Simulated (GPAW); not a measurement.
# WC (Qusongite) (P-6m2) in GPAW: further runs

The runs below take WC (Qusongite) through relaxation of cell and atoms, single point, with PBEsol, LDA+U, TASK, PBEsol+D4.

Program: GPAW 26.7.0. These are calculated values, not measurements. Logs are shortened: lines on timing, memory, paths and dates and some standing lists are left out, and cuts for length are marked. The log counts tension as positive stress, the text compression.

## 1. The crystal as given

Symmetry: P-6m2, No. 187, hexagonal system. The conventional cell has a = 2.907 Å, b = 2.907 Å, c = 2.837 Å, α = 90.00°, β = 90.00°, γ = 120.00°. W (site symmetry -6m2) has 6 C at 2.20 Å as nearest neighbours. C (site symmetry -6m2) is surrounded by 6 W at 2.20 Å.

## 2. Relaxation of cell and atoms, PBEsol, target pressure 30 GPa, at which the enthalpy is minimised

run.py reads:

```python
from ase import Atoms
from ase.filters import FrechetCellFilter
from ase.io import write
from ase.optimize import BFGS
from ase.units import GPa
from gpaw import GPAW, PW, setup_paths

setup_paths.insert(0, '.')

atoms = Atoms(['W', 'C'],
              cell=[[2.9065, 0.0, 0.0],
                    [-1.45325, 2.5171028361, 0.0],
                    [0.0, 0.0, 2.8366]],
              scaled_positions=[[0.0, 0.0, 0.0],
                                [0.6666666667, 0.3333333333, 0.5]],
              pbc=True)

calc = GPAW(mode=PW(800),
            xc='PBEsol',
            kpts={'size': (8, 8, 7), 'gamma': True},
            occupations={'name': 'fermi-dirac', 'width': 0.05},
            nbands=19,
            convergence={'density': 1e-05, 'forces': 0.0001},
            maxiter=150,
            txt='gpaw.txt')
atoms.calc = calc
opt = BFGS(FrechetCellFilter(atoms, scalar_pressure=30 * GPa), trajectory='relax.traj', logfile='-')
done = opt.run(fmax=0.02, steps=60)
calc.write('gs.gpw')
write('result.traj', atoms)
print('Converged:', done)
print('Cell:', atoms.cell.cellpar().round(4))
print('Volume:', round(atoms.get_volume(), 4))
print(atoms.get_scaled_positions().round(5))
```

Potentials or basis: PAW data sets generated in the run's folder for this functional, pw.

The run is started by

```console
gpaw-setup -f PBEsol C W
OMP_NUM_THREADS=1 python run.py
```

gpaw.txt:

```text
__  _  _
 | _ |_)|_||  |
 |__||  | ||/\| - 26.7.0

Input parameters:
  mode=PW(ecut=800.0),
  convergence={'density': 1e-05, 'forces': 0.0001},
  kpts=MonkhorstPack(size=(8, 8, 7), gamma=True),
  maxiter=150,
  nbands=19,
  occupations=Occupations(name='fermi-dirac', width=0.05),
  xc=XC(name='PBEsol')

Diagonalizing LCAO Hamiltonian
Converting LCAO to pw mode

           C

       W

Atoms  # Å, Bohr magnetons
|   | symbol |        x |        y |        z |    initial magnetic moments |
|---|--------|----------|----------|----------|-----------------------------|
| 0 |      W | 0.000000 | 0.000000 | 0.000000 | ( 0.0000,  0.0000,  0.0000) |
| 1 |      C | 1.453250 | 0.839034 | 1.418300 | ( 0.0000,  0.0000,  0.0000) |

Unit cell  # Å
| periodic |         x |        y |        z |  lengths |     angles |
|----------|-----------|----------|----------|----------|------------|
|      yes |  2.906500 | 0.000000 | 0.000000 | 2.906500 |  90.000000 |
|      yes | -1.453250 | 2.517103 | 0.000000 | 2.906500 |  90.000000 |
|      yes |  0.000000 | 0.000000 | 2.836600 | 2.836600 | 120.000000 |

Number of symmetries: 12
Symmetry operations  # r_c * U_cc + t_c -> r_c
|    | kind |            matrix            |
|----|------|------------------------------|
|  0 |  σ   |  1, 1, 0,  0,-1, 0,  0, 0, 1 |
|  1 |  C2  |  1, 1, 0,  0,-1, 0,  0, 0,-1 |
|  2 |  E   |  1, 0, 0,  0, 1, 0,  0, 0, 1 |
|  3 |  σ   |  1, 0, 0,  0, 1, 0,  0, 0,-1 |
|  4 |  C3  |  0, 1, 0, -1,-1, 0,  0, 0, 1 |
|  5 |  S3  |  0, 1, 0, -1,-1, 0,  0, 0,-1 |
|  6 |  σ   |  0,-1, 0, -1, 0, 0,  0, 0, 1 |
|  7 |  C2  |  0,-1, 0, -1, 0, 0,  0, 0,-1 |
|  8 |  σ   | -1, 0, 0,  1, 1, 0,  0, 0, 1 |
[... 137 lines left out ...]
SCF iterations
|iter     | |      energy | eigst |  dens |force |
|---------|-|-------------|-------|-------|------|
|iter:   1| |  -24.023078 | -0.12 |       |      |
|iter:   2| |  -23.568090 | -2.68 | -0.94 |      |
|iter:   3| |  -22.552207 | -1.72 | -1.00 |      |
|iter:   4| |  -22.556261 | -3.61 | -1.71 |      |
|iter:   5| |  -22.561128c| -3.72 | -1.95 |      |
|iter:   6| |  -22.561103c| -5.61 | -3.05 |      |
|iter:   7| |  -22.561109c| -6.92 | -3.63 |      |
|iter:   8| |  -22.561109c| -8.48c| -4.33 |      |
|iter:   9| |  -22.561109c| -8.44c| -5.00 |      |
|iter:  10| |  -22.561109c| -9.45c| -5.94c|      |
|iter:  11| |  -22.561109c|-10.41c| -6.71c|-16.18c|

Converged in 11 steps
Energy contributions relative to reference atoms: (reference = -439665.733139)

Energy contributions:
  Kinetic:          14.338349
  Coulomb:         -16.227664
  Zero:              0.018836
  External:          0.000000
  Xc:              -20.689719
  Entropy:          -0.001821
  Spinorbit:         0.000000
  ----------------------------
  Free energy:     -22.562020
  Extrapolated:    -22.561109
[... 27 lines left out ...]
No gap
No difference between direct/indirect transitions

Stress tensor  # eV/Ang^3
|        x |        y |        z |
|----------|----------|----------|
| 0.021788 | 0.000000 | 0.000000 |
| 0.000000 | 0.021788 | 0.000000 |
| 0.000000 | 0.000000 | 0.032732 |

Forces  # eV/Ang
|        x |       y |       z |
|----------|---------|---------|
|  0.00000 | 0.00000 | 0.00000 |  # W    0
| -0.00000 | 0.00000 | 0.00000 |  # C    1

Interpolating wave functions to new cell

           C

       W

Atoms  # Å, Bohr magnetons
|   | symbol |        x |        y |        z |    initial magnetic moments |
|---|--------|----------|----------|----------|-----------------------------|
| 0 |      W | 0.000000 | 0.000000 | 0.000000 | ( 0.0000,  0.0000,  0.0000) |
| 1 |      C | 1.430909 | 0.826136 | 1.395364 | ( 0.0000,  0.0000,  0.0000) |

Unit cell  # Å
| periodic |         x |         y |        z |  lengths |     angles |
|----------|-----------|-----------|----------|----------|------------|
|      yes |  2.861818 | -0.000000 | 0.000000 | 2.861818 |  90.000000 |
|      yes | -1.430909 |  2.478407 | 0.000000 | 2.861818 |  90.000000 |
|      yes |  0.000000 |  0.000000 | 2.790728 | 2.790728 | 120.000000 |
[... 209 lines left out ...]
Stress tensor  # eV/Ang^3
|         x |         y |         z |
|-----------|-----------|-----------|
| -0.099194 |  0.000000 |  0.000000 |
|  0.000000 | -0.099194 |  0.000000 |
|  0.000000 |  0.000000 | -0.112494 |

Forces  # eV/Ang
|       x |       y |       z |
|---------|---------|---------|
| 0.00000 | 0.00000 | 0.00000 |  # W    0
| 0.00000 | 0.00000 | 0.00000 |  # C    1

Interpolating wave functions to new cell

           C
[... 223 lines left out ...]
Stress tensor  # eV/Ang^3
|         x |         y |         z |
|-----------|-----------|-----------|
| -0.187364 |  0.000000 |  0.000000 |
|  0.000000 | -0.187364 |  0.000000 |
|  0.000000 |  0.000000 | -0.206671 |

Forces  # eV/Ang
|       x |       y |       z |
|---------|---------|---------|
| 0.00000 | 0.00000 | 0.00000 |  # W    0
| 0.00000 | 0.00000 | 0.00000 |  # C    1

Interpolating wave functions to new cell

           C

       W

Atoms  # Å, Bohr magnetons
|   | symbol |        x |         y |        z |    initial magnetic moments |
|---|--------|----------|-----------|----------|-----------------------------|
| 0 |      W | 0.000000 | -0.000000 | 0.000000 | ( 0.0000,  0.0000,  0.0000) |
| 1 |      C | 1.416932 |  0.818066 | 1.385481 | ( 0.0000,  0.0000,  0.0000) |

Unit cell  # Å
| periodic |         x |         y |        z |  lengths |     angles |
|----------|-----------|-----------|----------|----------|------------|
|      yes |  2.833863 | -0.000000 | 0.000000 | 2.833863 |  90.000000 |
|      yes | -1.416932 |  2.454198 | 0.000000 | 2.833863 |  90.000000 |
|      yes |  0.000000 | -0.000000 | 2.770962 | 2.770962 | 120.000000 |
[... 207 lines left out ...]
Stress tensor  # eV/Ang^3
|         x |         y |         z |
|-----------|-----------|-----------|
| -0.183508 |  0.000000 |  0.000000 |
|  0.000000 | -0.183508 |  0.000000 |
|  0.000000 |  0.000000 | -0.195544 |

Forces  # eV/Ang
|        x |        y |       z |
|----------|----------|---------|
| -0.00000 |  0.00000 | 0.00000 |  # W    0
|  0.00000 | -0.00000 | 0.00000 |  # C    1

Interpolating wave functions to new cell

           C

       W

Atoms  # Å, Bohr magnetons
|   | symbol |         x |         y |        z |    initial magnetic moments |
|---|--------|-----------|-----------|----------|-----------------------------|
| 0 |      W | -0.000000 | -0.000000 | 0.000000 | ( 0.0000,  0.0000,  0.0000) |
| 1 |      C |  1.416311 |  0.817707 | 1.387176 | ( 0.0000,  0.0000,  0.0000) |

Unit cell  # Å
| periodic |         x |        y |         z |  lengths |     angles |
|----------|-----------|----------|-----------|----------|------------|
|      yes |  2.832622 | 0.000000 | -0.000000 | 2.832622 |  90.000000 |
|      yes | -1.416311 | 2.453122 | -0.000000 | 2.832622 |  90.000000 |
|      yes |  0.000000 | 0.000000 |  2.774353 | 2.774353 | 120.000000 |

Number of symmetries: 12
Symmetry operations  # r_c * U_cc + t_c -> r_c
|    | kind |            matrix            |
|----|------|------------------------------|
|  0 |  σ   |  1, 1, 0,  0,-1, 0,  0, 0, 1 |
|  1 |  C2  |  1, 1, 0,  0,-1, 0,  0, 0,-1 |
|  2 |  E   |  1, 0, 0,  0, 1, 0,  0, 0, 1 |
|  3 |  σ   |  1, 0, 0,  0, 1, 0,  0, 0,-1 |
|  4 |  C3  |  0, 1, 0, -1,-1, 0,  0, 0, 1 |
|  5 |  S3  |  0, 1, 0, -1,-1, 0,  0, 0,-1 |
|  6 |  σ   |  0,-1, 0, -1, 0, 0,  0, 0, 1 |
|  7 |  C2  |  0,-1, 0, -1, 0, 0,  0, 0,-1 |
|  8 |  σ   | -1, 0, 0,  1, 1, 0,  0, 0, 1 |
[... 137 lines left out ...]
SCF iterations
|iter     | |      energy | eigst |  dens |force |
|---------|-|-------------|-------|-------|------|
|iter:   1| |  -22.450492 | -3.29 |       |      |
|iter:   2| |  -22.450483 | -6.63 | -3.18 |      |
|iter:   3| |  -22.450441c| -6.00 | -3.22 |      |
|iter:   4| |  -22.450444c| -7.24 | -3.91 |      |
|iter:   5| |  -22.450443c| -7.51c| -4.51 |      |
|iter:   6| |  -22.450443c| -8.04c| -4.82 |      |
|iter:   7| |  -22.450443c| -9.24c| -5.57c|      |
|iter:   8| |  -22.450443c|-10.21c| -6.19c|-16.23c|

Converged in 8 steps
Energy contributions relative to reference atoms: (reference = -439665.733139)

Energy contributions:
  Kinetic:          32.657851
  Coulomb:         -31.577459
  Zero:              0.011472
  External:          0.000000
  Xc:              -23.541635
  Entropy:          -0.001344
  Spinorbit:         0.000000
  ----------------------------
  Free energy:     -22.451115
  Extrapolated:    -22.450443
[... 30 lines left out ...]
Stress tensor  # eV/Ang^3
|         x |         y |         z |
|-----------|-----------|-----------|
| -0.184835 | -0.000000 |  0.000000 |
|  0.000000 | -0.184835 |  0.000000 |
|  0.000000 |  0.000000 | -0.187882 |

Forces  # eV/Ang
|        x |        y |       z |
|----------|----------|---------|
| -0.00000 | -0.00000 | 0.00000 |  # W    0
| -0.00000 |  0.00000 | 0.00000 |  # C    1

Interpolating wave functions to new cell

           C

       W

Atoms  # Å, Bohr magnetons
|   | symbol |         x |         y |        z |    initial magnetic moments |
|---|--------|-----------|-----------|----------|-----------------------------|
| 0 |      W | -0.000000 | -0.000000 | 0.000000 | ( 0.0000,  0.0000,  0.0000) |
| 1 |      C |  1.415877 |  0.817457 | 1.387553 | ( 0.0000,  0.0000,  0.0000) |

Unit cell  # Å
| periodic |         x |        y |         z |  lengths |     angles |
|----------|-----------|----------|-----------|----------|------------|
|      yes |  2.831754 | 0.000000 | -0.000000 | 2.831754 |  90.000000 |
|      yes | -1.415877 | 2.452371 | -0.000000 | 2.831754 |  90.000000 |
|      yes |  0.000000 | 0.000000 |  2.775106 | 2.775106 | 120.000000 |

Number of symmetries: 12
Symmetry operations  # r_c * U_cc + t_c -> r_c
|    | kind |            matrix            |
|----|------|------------------------------|
|  0 |  σ   |  1, 1, 0,  0,-1, 0,  0, 0, 1 |
|  1 |  C2  |  1, 1, 0,  0,-1, 0,  0, 0,-1 |
|  2 |  E   |  1, 0, 0,  0, 1, 0,  0, 0, 1 |
|  3 |  σ   |  1, 0, 0,  0, 1, 0,  0, 0,-1 |
|  4 |  C3  |  0, 1, 0, -1,-1, 0,  0, 0, 1 |
|  5 |  S3  |  0, 1, 0, -1,-1, 0,  0, 0,-1 |
|  6 |  σ   |  0,-1, 0, -1, 0, 0,  0, 0, 1 |
|  7 |  C2  |  0,-1, 0, -1, 0, 0,  0, 0,-1 |
|  8 |  σ   | -1, 0, 0,  1, 1, 0,  0, 0, 1 |
[... 137 lines left out ...]
SCF iterations
|iter     | |      energy | eigst |  dens |force |
|---------|-|-------------|-------|-------|------|
|iter:   1| |  -22.449244 | -4.10 |       |      |
|iter:   2| |  -22.449242 | -7.44c| -3.54 |      |
|iter:   3| |  -22.449235c| -6.44 | -3.57 |      |
|iter:   4| |  -22.449235c| -8.15c| -4.37 |      |
|iter:   5| |  -22.449235c| -8.19c| -4.85 |      |
|iter:   6| |  -22.449235c| -9.09c| -5.74c|      |
|iter:   7| |  -22.449235c| -9.97c| -6.17c|-15.75c|
[... 45 lines left out ...]
Stress tensor  # eV/Ang^3
|         x |         y |         z |
|-----------|-----------|-----------|
| -0.186769 |  0.000000 |  0.000000 |
|  0.000000 | -0.186769 |  0.000000 |
|  0.000000 |  0.000000 | -0.186893 |

Forces  # eV/Ang
|        x |       y |       z |
|----------|---------|---------|
|  0.00000 | 0.00000 | 0.00000 |  # W    0
| -0.00000 | 0.00000 | 0.00000 |  # C    1

# Writing to gs.gpw (mode='')
```

It took 51 s on 1 thread of Arm Neoverse V2, shared host; peak memory 0.23 GiB.

Results:

- Free energy: -22.4499 eV
- Relaxed volume: 9.64 Å³/atom
- Relaxed cell: a = 2.832 Å, b = 2.832 Å, c = 2.775 Å, α = 90.00°, β = 90.00°, γ = 120.00°
- Space group after relaxing (to 0.05 Å): P-6m2 (No. 187)
- Energy change on relaxing (the enthalpy is what falls): +55.9 meV/atom
- Ionic steps: 6
- Pressure after relaxing: 29.9 GPa
- Band gap on the k mesh: none (metal or under the smearing width)

The path:
| step | energy change (eV) | largest force (eV/Å) | pressure (GPa) | volume (Å³) |
| --- | --- | --- | --- | --- |
| 1 | 0.0000 | 0.0000 | -4.08 | 20.75 |
| 2 | 0.0363 | 0.0000 | 16.60 | 19.79 |
| 3 | 0.1189 | 0.0000 | 31.05 | 19.24 |
| 4 | 0.1121 | 0.0000 | 30.04 | 19.27 |
| 5 | 0.1107 | 0.0000 | 29.78 | 19.28 |
| 6 | 0.1119 | 0.0000 | 29.93 | 19.27 |

Final structure:
```
W C
1.0
     2.83175    0.00000    0.00000
    -1.41588    2.45237    0.00000
     0.00000    0.00000    2.77511
W C
1 1
Direct
  0.00000 0.00000 0.00000
  0.66667 0.33333 0.50000
```

Caveat: the real-space grid changes only in steps as the cell moves. The run has no spin-orbit coupling, so splittings on W are missing.

(Continued in part 2 of 2.)
